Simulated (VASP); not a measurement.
# EuS (Fm-3m) in VASP: notebook

One crystal, EuS, is run at these levels: r2SCAN, LAK; tasks: band structure.

Program: VASP 6.6.1. These are calculated values, not measurements. Logs are shortened: lines on timing, memory, paths and dates and some standing lists are left out, and cuts for length are marked.

**Measured values to compare with.**

From “Crystal-field mediated electronic transitions of EuS up to 35 GPa”, 2022, pmc:8786971, for a powder of EuS at 300 K: band gap 1.72 eV (optical).

The results are compared with them further down.

### 1 The structure

It takes space group Fm-3m (No. 225, cubic). The conventional cell has a = 5.957 Å, b = 5.957 Å, c = 5.957 Å, α = 90.00°, β = 90.00°, γ = 90.00°. Around Eu (site symmetry m-3m) lie 6 S at 2.98 Å. Around S (site symmetry m-3m) lie 6 Eu at 2.98 Å.

### 2 Band structure, r2SCAN, collinear spin, ferromagnetic start

Input file INCAR:

```
PREC = Accurate
ENCUT = 520
EDIFF = 1E-6
ISMEAR = -1
SIGMA = 0.05
LREAL = False
LASPH = True
NELM = 100
ALGO = Normal
ISIF = 2
LWAVE = False
LCHARG = False
ISPIN = 2
MAGMOM = 7 0
LORBIT = 11
LMAXMIX = 6
METAGGA = R2SCAN
LMIXTAU = True
NBANDS = 22
```

Input file KPOINTS:

```
regular mesh
0
Gamma
  8 8 8
```

Input file POSCAR:

```
EuS
1.0
    0.0000000000      2.9785000000      2.9785000000
    2.9785000000      0.0000000000      2.9785000000
    2.9785000000      2.9785000000      0.0000000000
Eu S
1 1
Direct
    0.0000000000      0.0000000000      0.0000000000
    0.5000000000      0.5000000000      0.5000000000
```

Input file KPOINTS_OPT:

```
path GXWKGLUWLK,UX
20
line-mode
reciprocal
 0.0000000000  0.0000000000  0.0000000000  G
 0.5000000000  0.0000000000  0.5000000000  X

 0.5000000000  0.0000000000  0.5000000000  X
 0.5000000000  0.2500000000  0.7500000000  W

 0.5000000000  0.2500000000  0.7500000000  W
 0.3750000000  0.3750000000  0.7500000000  K

 0.3750000000  0.3750000000  0.7500000000  K
 0.0000000000  0.0000000000  0.0000000000  G

 0.0000000000  0.0000000000  0.0000000000  G
 0.5000000000  0.5000000000  0.5000000000  L

 0.5000000000  0.5000000000  0.5000000000  L
 0.6250000000  0.2500000000  0.6250000000  U

 0.6250000000  0.2500000000  0.6250000000  U
 0.5000000000  0.2500000000  0.7500000000  W

 0.5000000000  0.2500000000  0.7500000000  W
 0.5000000000  0.5000000000  0.5000000000  L

 0.5000000000  0.5000000000  0.5000000000  L
 0.3750000000  0.3750000000  0.7500000000  K

 0.6250000000  0.2500000000  0.6250000000  U
 0.5000000000  0.0000000000  0.5000000000  X
```

Potentials or basis: VASP PAW PBE potentials, release 64 (Eu, S).

Started as:

```
$ cat potpaw_PBE.64/Eu/POTCAR potpaw_PBE.64/S/POTCAR > POTCAR
$ mpirun -np 1 vasp_std > vasp.out
```

OUTCAR:

```text
PREC = Accurate
   ENCUT = 520
   EDIFF = 1E-6
   ISMEAR = -1
   LREAL = False
   LASPH = True
   NELM = 100
   ISIF = 2
   ISPIN = 2
   LORBIT = 11
   METAGGA = R2SCAN

 ion  position               nearest neighbor table
   1  0.000  0.000  0.000-   2 2.98   2 2.98   2 2.98   2 2.98   2 2.98   2 2.98
   2  0.500  0.500  0.500-   1 2.98   1 2.98   1 2.98   1 2.98   1 2.98   1 2.98

  LATTYP: Found a face centered cubic cell.
 ALAT       =     5.9570000000

  Lattice vectors:

 A1 = (   0.0000000000,   2.9785000000,   2.9785000000)
 A2 = (   2.9785000000,   0.0000000000,   2.9785000000)
 A3 = (   2.9785000000,   2.9785000000,   0.0000000000)

Analysis of symmetry for initial positions (statically):
=====================================================================
 Subroutine PRICEL returns:
 Original cell was already a primitive cell.

 Routine SETGRP: Setting up the symmetry group for a
 face centered cubic supercell.

 Subroutine GETGRP returns: Found 48 space group operations
 (whereof 48 operations were pure point group operations)
 out of a pool of 48 trial point group operations.

The static configuration has the point symmetry O_h .

Analysis of symmetry for dynamics (positions and initial velocities):
=====================================================================
 Subroutine PRICEL returns:
 Original cell was already a primitive cell.

 Routine SETGRP: Setting up the symmetry group for a
 face centered cubic supercell.

 Subroutine GETGRP returns: Found 48 space group operations
 (whereof 48 operations were pure point group operations)
 out of a pool of 48 trial point group operations.

The dynamic configuration has the point symmetry O_h .

Analysis of structural, dynamic, and magnetic symmetry:
=====================================================================
 Subroutine PRICEL returns:
 Original cell was already a primitive cell.

 Routine SETGRP: Setting up the symmetry group for a
 face centered cubic supercell.

 Subroutine GETGRP returns: Found 48 space group operations
 (whereof 48 operations were pure point group operations)
 out of a pool of 48 trial point group operations.

The overall configuration has the point symmetry O_h .

 Subroutine INISYM returns: Found 48 space group operations
 (whereof 48 operations are pure point group operations),
 and found     1 'primitive' translations

----------------------------------------------------------------------------------------

                                     Primitive cell

  volume of cell :      52.8473

  direct lattice vectors                    reciprocal lattice vectors
     0.000000000  2.978500000  2.978500000    -0.167869733  0.167869733  0.167869733
     2.978500000  0.000000000  2.978500000     0.167869733 -0.167869733  0.167869733
     2.978500000  2.978500000  0.000000000     0.167869733  0.167869733 -0.167869733

  length of vectors
     4.212235096  4.212235096  4.212235096     0.290758907  0.290758907  0.290758907

  position of ions in fractional coordinates (direct lattice)
     0.000000000  0.000000000  0.000000000
     0.500000000  0.500000000  0.500000000

  ion indices of the primitive-cell ions
   primitive index   ion index
                 1           1
                 2           2

----------------------------------------------------------------------------------------

 KPOINTS: regular mesh

Automatic generation of k-mesh.
 Grid dimensions read from file:
 generate k-points for:    8    8    8

 Generating k-lattice:

  Cartesian coordinates                     Fractional coordinates (reciprocal lattice)
    -0.020983717  0.020983717  0.020983717     0.125000000  0.000000000  0.000000000
     0.020983717 -0.020983717  0.020983717     0.000000000  0.125000000  0.000000000
     0.020983717  0.020983717 -0.020983717     0.000000000  0.000000000  0.125000000

  Length of vectors
     0.036344863  0.036344863  0.036344863

  Shift w.r.t. Gamma in fractional coordinates (k-lattice)
     0.000000000  0.000000000  0.000000000

 Subroutine IBZKPT returns following result:
 ===========================================

 Found     29 irreducible k-points:

 Following reciprocal coordinates:
            Coordinates               Weight
  0.000000  0.000000  0.000000      1.000000
  0.125000  0.000000  0.000000      8.000000
  0.250000  0.000000  0.000000      8.000000
  0.375000  0.000000  0.000000      8.000000
  0.500000  0.000000  0.000000      4.000000
  0.125000  0.125000  0.000000      6.000000
[... 16 lines left out ...]
  0.500000  0.250000  0.125000     48.000000
 -0.375000  0.250000  0.125000     24.000000
 [... further k-points ...]
   k-points           NKPTS =     29   k-points in BZ     NKDIM =     29   number of bands    NBANDS=     22
   number of dos      NEDOS =    301   number of ions     NIONS =      2
   total plane-waves  NPLWV =  32768
   dimension x,y,z NGX =    32 NGY =   32 NGZ =   32
   dimension x,y,z NGXF=    64 NGYF=   64 NGZF=   64
   ions per type =               1   1
   NGX,Y,Z   is equivalent  to a cutoff of  12.63, 12.63, 12.63 a.u.
   NGXF,Y,Z  is equivalent  to a cutoff of  25.26, 25.26, 25.26 a.u.
 SYSTEM =  unknown system
   PREC   = accura    normal or accurate (medium, high low for compatibility)
   ISTART =      0    job   : 0-new  1-cont  2-samecut
   ICHARG =      2    charge: 1-file 2-atom 10-const
   ISPIN  =      2    spin polarized calculation?
   LNONCOLLINEAR =      F non collinear calculations
   LSORBIT =      F    spin-orbit coupling
   LASPH  =      T    aspherical Exc in radial PAW
   ENCUT  =  520.0 eV  38.22 Ry    6.18 a.u.   7.83  7.83  7.83*2*pi/ulx,y,z
   NELM   =    100;   NELMIN=  2; NELMDL= -5     # of ELM steps
   EDIFF  = 0.1E-05   stopping-criterion for ELM
   LREAL  =      F    real-space projection
[... 7 lines left out ...]
   TEBEG  =    0.0;   TEEND  =   0.0 temperature during run
   PSTRESS=    0.0 pullay stress
   NELECT =      23.0000    total number of electrons
   NUPDOWN=      -1.0000    fix difference up-down
   EMIN   =  10.00;   EMAX   =-10.00  energy-range for DOS
   EFERMI =   0.00;   METHOD = LEGACY
   ISMEAR =    -1;   SIGMA  =   0.05  broadening in eV -4-tet -1-fermi 0-gaus
   EFERMI_NEDOS =   21; number of points for ismear=-14 and -15
   IALGO  =     38    algorithm
   IMIX   =      4    mixing-type and parameters
     AMIX     =   0.40;   BMIX     =  1.00
     AMIX_MAG =   1.60;   BMIX_MAG =  1.00
  volume/ion in A,a.u.               =      26.42       178.32
  Fermi-wavevector in a.u.,A,eV,Ry     =   1.240633  2.344456 20.941667  1.539169
  Thomas-Fermi vector in A             =   2.375065
   LORBIT       =     11    0 simple, 1 ext, 2 COOP (PROOUT), +10 PAW based schemes
   METAGGA = R2SCAN    functional components
   LHFCALC =     F    Hartree Fock is set to
   AEXX    =    0.0000 exact exchange contribution
   IVDW    =     0    specifies the selected vdW correction
   LEPSILON=     F    determine dielectric tensor
   LRPA    =     F    only Hartree local field effects (RPA)
 spin polarized calculation
  energy-cutoff  :      520.00
  volume of cell :       52.85
 maximum number of plane-waves:      1436
   NGX = 15   NGY = 15   NGZ = 15

 number of electron      23.0000004 magnetization       6.9910802

 Free energy of the ion-electron system (eV)
  ---------------------------------------------------
  ext. energy  EPLUGINS =         0.00000000
  ---------------------------------------------------
  free energy    TOTEN  =       -52.61383901 eV

  energy without entropy =      -52.60637965  energy(sigma->0) =      -52.61010933

 E-fermi :   4.3431     XC(G=0): -10.0925

 val. band max:        4.3018809706   @ k =   0.5000   0.5000   0.0000
 cond. band min:       4.3515112092   @ k =   0.0000   0.0000   0.0000
 fundamental gap:      0.0496302387
 Fermi energy:         4.3431008133

 spin component 1

 k-point     1 :       0.0000    0.0000    0.0000
  band No.  band energies     occupation
      1     -38.6362      1.00000
      2     -16.7507      1.00000
      3     -16.7507      1.00000
      4     -16.7507      1.00000
      5      -9.8785      1.00000
      6       1.2686      1.00000
[... 14 lines left out ...]
     21       6.4409      0.00000
     22      12.1637      0.00000

 k-point     2 :       0.1250    0.0000    0.0000
  band No.  band energies     occupation
      1     -38.6343      1.00000
      2     -16.8024      1.00000
      3     -16.7541      1.00000
      4     -16.7541      1.00000
      5      -9.7581      1.00000
      6       0.7414      1.00000
[... 14 lines left out ...]
     21       7.0132      0.00000
     22      12.7567      0.00000

 k-point     3 :       0.2500    0.0000    0.0000
  band No.  band energies     occupation
      1     -38.6297      1.00000
      2     -16.9224      1.00000
      3     -16.7622      1.00000
      4     -16.7622      1.00000
      5      -9.4624      1.00000
      6      -0.2427      1.00000
[... 14 lines left out ...]
     21       8.3485      0.00000
     22      13.1956      0.00000
[... 476 lines left out ...]
 k-point    23 :       0.5000    0.2500    0.1250
  band No.  band energies     occupation
      1     -38.6226      1.00000
      2     -16.9948      1.00000
      3     -16.8371      1.00000
      4     -16.7899      1.00000
      5      -9.2253      1.00000
      6      -0.7463      1.00000
[... 14 lines left out ...]
     21      11.1398      0.00000
     22      11.3383      0.00000

 k-point    24 :      -0.3750    0.2500    0.1250
  band No.  band energies     occupation
      1     -38.6211      1.00000
      2     -17.0185      1.00000
      3     -16.8426      1.00000
      4     -16.7989      1.00000
      5      -9.1630      1.00000
      6      -0.8136      1.00000
[... 14 lines left out ...]
     21      10.7698      0.00000
     22      11.8577      0.00000

 [... further k-points ...]

 spin component 2

 k-point     1 :       0.0000    0.0000    0.0000
  band No.  band energies     occupation
      1     -34.9678      1.00000
      2     -14.1584      1.00000
      3     -14.1584      1.00000
      4     -14.1584      1.00000
      5      -9.8858      1.00000
      6       1.4221      1.00000
[... 14 lines left out ...]
     21      10.6311      0.00000
     22      13.5428      0.00000

 k-point     2 :       0.1250    0.0000    0.0000
  band No.  band energies     occupation
      1     -34.9648      1.00000
      2     -14.2526      1.00000
      3     -14.1626      1.00000
      4     -14.1625      1.00000
      5      -9.7326      1.00000
      6       0.9188      1.00000
[... 14 lines left out ...]
     21      10.6440      0.00000
     22      14.0079      0.00000

 k-point     3 :       0.2500    0.0000    0.0000
  band No.  band energies     occupation
      1     -34.9577      1.00000
      2     -14.4603      1.00000
      3     -14.1724      1.00000
      4     -14.1724      1.00000
      5      -9.3743      1.00000
      6      -0.0239      1.00000
[... 14 lines left out ...]
     21      10.7402      0.00000
     22      14.5118      0.00000
[... 476 lines left out ...]
 k-point    23 :       0.5000    0.2500    0.1250
  band No.  band energies     occupation
      1     -34.9467      1.00000
      2     -14.5673      1.00000
      3     -14.2816      1.00000
      4     -14.2116      1.00000
      5      -9.1493      1.00000
      6      -0.4994      1.00000
[... 14 lines left out ...]
     21      12.2804      0.00000
     22      12.6119      0.00000

 k-point    24 :      -0.3750    0.2500    0.1250
  band No.  band energies     occupation
      1     -34.9444      1.00000
      2     -14.6029      1.00000
      3     -14.2884      1.00000
      4     -14.2254      1.00000
      5      -9.0876      1.00000
      6      -0.5515      1.00000
[... 14 lines left out ...]
     21      12.1068      0.00000
     22      12.9898      0.00000

 [... further k-points ...]

------------------------ aborting loop because EDIFF is reached ----------------------------------------

  FORCE on cell =-STRESS in cart. coord.  units (eV):
  Direction    XX          YY          ZZ          XY          YZ          ZX
  --------------------------------------------------------------------------------------
  -------------------------------------------------------------------------------------
  Total       -0.8579697     -0.8579697     -0.8579697     -0.0000000     -0.0000000      0.0000000
  in kB      -26.0111612    -26.0111612    -26.0111612     -0.0000000     -0.0000000      0.0000000
  external PRESSURE =     -26.0111612 kB  Pullay stress =       0.0000000 kB

 VOLUME and BASIS-vectors are now :
 -----------------------------------------------------------------------------
  energy-cutoff  :      520.00
  volume of cell :       52.85
      direct lattice vectors                 reciprocal lattice vectors
     0.000000000  2.978500000  2.978500000    -0.167869733  0.167869733  0.167869733
     2.978500000  0.000000000  2.978500000     0.167869733 -0.167869733  0.167869733
     2.978500000  2.978500000  0.000000000     0.167869733  0.167869733 -0.167869733

 POSITION                                       TOTAL-FORCE (eV/Angst)
 -----------------------------------------------------------------------------------
      0.00000      0.00000      0.00000        -0.000000      0.000000      0.000000
      2.97850      2.97850      2.97850         0.000000     -0.000000     -0.000000
 -----------------------------------------------------------------------------------
    total drift:                                0.000000     -0.000000     -0.000000

  FREE ENERGIE OF THE ION-ELECTRON SYSTEM (eV)
  ---------------------------------------------------
  free  energy   TOTEN  =       -52.6138390069 eV

  energy  without entropy=      -52.6063796483  energy(sigma->0) =      -52.61010933

 total charge

# of ion       s       p       d       f       tot
--------------------------------------------------
    1        2.034   5.805   0.274   6.696  14.809
    2        1.304   2.466   0.000   0.000   3.771
--------------------------------------------------
tot          3.339   8.272   0.274   6.696  18.580

 magnetization (x)

# of ion       s       p       d       f       tot
--------------------------------------------------
    1       -0.026  -0.192   0.081   6.670   6.534
    2       -0.009  -0.071   0.000   0.000  -0.080
--------------------------------------------------
tot         -0.035  -0.263   0.081   6.670   6.453
```

Wall time 13 min (1 thread of Intel Xeon Platinum 8375C at 2.90GHz (Ice Lake), shared host); peak memory 0.27 GiB.

Results:

* Free energy: -52.6138 eV
* Pressure: -2.6 GPa
* Band gap along the path: none (metal or under the smearing width)
* Net moment: 6.99 μB per cell
* Site moments: Eu +6.53; S -0.08 μB
* Valence electrons inside the program's atomic spheres: Eu 14.81; S 3.77

Levels at the corners of the path, in eV from the Fermi level:
Spin up:
```
point  band 13  band 14  band 15  band 16  band 17  band 18
    Γ     0.01     0.01     0.01     1.20     1.20     1.20
    X    -0.36    -0.31    -0.14    -0.14     3.25     3.60
    X    -0.36    -0.31    -0.14    -0.14     3.25     3.60
    W    -0.33    -0.31    -0.30     2.05     2.05     3.83
    W    -0.33    -0.31    -0.30     2.05     2.05     3.83
    K    -0.35    -0.31    -0.26     0.90     3.85     4.25
    K    -0.35    -0.31    -0.26     0.90     3.85     4.25
    Γ     0.01     0.01     0.01     1.20     1.20     1.20
    Γ     0.01     0.01     0.01     1.20     1.20     1.20
    L    -0.34    -0.31    -0.30     3.18     3.45     3.84
    L    -0.34    -0.31    -0.30     3.18     3.45     3.84
    U    -0.35    -0.31    -0.26     0.90     3.85     4.25
    U    -0.35    -0.31    -0.26     0.90     3.85     4.25
    W    -0.33    -0.31    -0.30     2.05     2.05     3.83
    W    -0.33    -0.31    -0.30     2.05     2.05     3.83
    L    -0.34    -0.31    -0.30     3.18     3.45     3.84
    L    -0.34    -0.31    -0.30     3.18     3.45     3.84
    K    -0.35    -0.31    -0.26     0.90     3.85     4.25
    U    -0.35    -0.31    -0.26     0.90     3.85     4.25
    X    -0.36    -0.31    -0.14    -0.14     3.25     3.60
```
Spin down:
| point | band 4 | band 5 | band 6 | band 7 | band 8 | band 9 | band 10 | band 11 | band 12 | band 13 |
| --- | --- | --- | --- | --- | --- | --- | --- | --- | --- | --- |
| Γ | -18.50 | -14.23 | -2.92 | -2.92 | -2.92 | 1.90 | 2.05 | 2.05 | 2.05 | 3.06 |
| X | -18.63 | -13.90 | -4.06 | -3.27 | -3.27 | -0.04 | 4.34 | 4.54 | 5.58 | 5.81 |
| X | -18.63 | -13.90 | -4.06 | -3.27 | -3.27 | -0.04 | 4.34 | 4.54 | 5.58 | 5.81 |
| W | -18.70 | -13.64 | -4.25 | -3.85 | -3.85 | 2.48 | 2.48 | 4.80 | 5.18 | 5.83 |
| W | -18.70 | -13.64 | -4.25 | -3.85 | -3.85 | 2.48 | 2.48 | 4.80 | 5.18 | 5.83 |
| K | -18.59 | -13.65 | -4.23 | -3.98 | -3.67 | 1.31 | 4.35 | 5.13 | 5.16 | 5.49 |
| K | -18.59 | -13.65 | -4.23 | -3.98 | -3.67 | 1.31 | 4.35 | 5.13 | 5.16 | 5.49 |
| Γ | -18.50 | -14.23 | -2.92 | -2.92 | -2.92 | 1.90 | 2.05 | 2.05 | 2.05 | 3.06 |
| Γ | -18.50 | -14.23 | -2.92 | -2.92 | -2.92 | 1.90 | 2.05 | 2.05 | 2.05 | 3.06 |
| L | -18.53 | -13.22 | -5.41 | -4.06 | -4.06 | 3.22 | 4.35 | 5.09 | 5.09 | 5.29 |
| L | -18.53 | -13.22 | -5.41 | -4.06 | -4.06 | 3.22 | 4.35 | 5.09 | 5.09 | 5.29 |
| U | -18.59 | -13.65 | -4.23 | -3.98 | -3.67 | 1.31 | 4.35 | 5.13 | 5.16 | 5.49 |
| U | -18.59 | -13.65 | -4.23 | -3.98 | -3.67 | 1.31 | 4.35 | 5.13 | 5.16 | 5.49 |
| W | -18.70 | -13.64 | -4.25 | -3.85 | -3.85 | 2.48 | 2.48 | 4.80 | 5.18 | 5.83 |
| W | -18.70 | -13.64 | -4.25 | -3.85 | -3.85 | 2.48 | 2.48 | 4.80 | 5.18 | 5.83 |
| L | -18.53 | -13.22 | -5.41 | -4.06 | -4.06 | 3.22 | 4.35 | 5.09 | 5.09 | 5.29 |
| L | -18.53 | -13.22 | -5.41 | -4.06 | -4.06 | 3.22 | 4.35 | 5.09 | 5.09 | 5.29 |
| K | -18.59 | -13.65 | -4.23 | -3.98 | -3.67 | 1.31 | 4.35 | 5.13 | 5.16 | 5.49 |
| U | -18.59 | -13.65 | -4.23 | -3.98 | -3.67 | 1.31 | 4.35 | 5.13 | 5.16 | 5.49 |
| X | -18.63 | -13.90 | -4.06 | -3.27 | -3.27 | -0.04 | 4.34 | 4.54 | 5.58 | 5.81 |

Caveat: the PAW data sets were made with another functional, which shifts forces and pressure a little; spin-orbit coupling is left out, which moves the levels of the heavy elements; a cell with one magnetic atom can't hold antiferromagnetic order, which such compounds often take; without U or exact exchange the f levels are misplaced, which can close gaps and shift moments and volumes. The state reached can hang on the start; a lower one may exist.

(Part 1 of 2 ends here.)
